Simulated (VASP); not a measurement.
Write the native input for VASP 6.6.1 that does the following.

* Task: relaxation of cell and atoms
* Functional: PBE
* Potentials or basis: VASP PAW PBE potentials, release 64 (Ti_sv, B)
* Cutoff: 600 eV
* k mesh: 8 × 8 × 8
* Occupations: gaussian, width 0.1 eV
* Spin: no spin polarisation
* Dipole correction: no
* Further INCAR settings: ALGO = Normal; EDIFF = 1e-06; IBRION = 2; EDIFFG = -0.04; NSW = 60; ISIF = 3

The structure of TiB lies in POSCAR:

```
TiB
1.0
    0.0000000000      2.1010000000      2.1010000000
    2.1010000000      0.0000000000      2.1010000000
    2.1010000000      2.1010000000      0.0000000000
Ti B
1 1
Direct
    0.7500000000      0.7500000000      0.7500000000
    0.0000000000      0.0000000000      0.0000000000
```

The input as run:

INCAR

```
SYSTEM = TiB
PREC     = Accurate       ! precision mode
ENCUT    = 600            ! plane-wave cutoff, eV
EDIFF    = 1E-6           ! SCF threshold, eV
ISMEAR   = 0              ! smearing method
SIGMA    = 0.1            ! smearing width, eV
LREAL    = .False.        ! projectors in reciprocal space
LASPH    = .True.         ! aspherical terms in the spheres
NELM     = 100            ! most SCF steps
ALGO     = Normal         ! electronic algorithm
ISIF     = 3              ! what is computed and relaxed
LWAVE    = .False.        ! write WAVECAR
LCHARG   = .False.        ! write CHGCAR
GGA      = PE             ! functional
IBRION   = 2              ! ionic algorithm
NSW      = 60             ! ionic steps
EDIFFG   = -0.04          ! ionic threshold
```

KPOINTS

```
Automatic mesh
0
Gamma
  8 8 8
  0 0 0
```

Potentials or basis: VASP PAW PBE potentials, release 64 (Ti_sv, B).

Run with:

```console
$ cat potpaw_PBE.64/Ti_sv/POTCAR potpaw_PBE.64/B/POTCAR > POTCAR
$ mpirun -np 1 vasp_std > vasp.out
```

It gave:

```
Relaxed volume                         : 15.18 Å³/atom
Relaxed cell                           : a = 3.501 Å, b = 3.501 Å, c = 3.501 Å, α = 60.00°, β = 60.00°, γ = 60.00°
Space group after relaxing (to 0.05 Å) : F-43m (No. 216)
Energy gained by relaxing              : 1539.7 meV/atom
Ionic steps                            : 4
Pressure after relaxing                : 0.2 GPa
Band gap on the k mesh                 : none (metal or under the smearing width)
```

Caveat: the volume moved by over 15 % at a fixed basis, so the end points are rough; the volume moved by +64 % from the deposited cell, more than functionals usually miss.

Wall time 21 s on 1 thread of AMD EPYC 9R45 (Zen 5), on a shared host, peak memory 0.11 GiB.
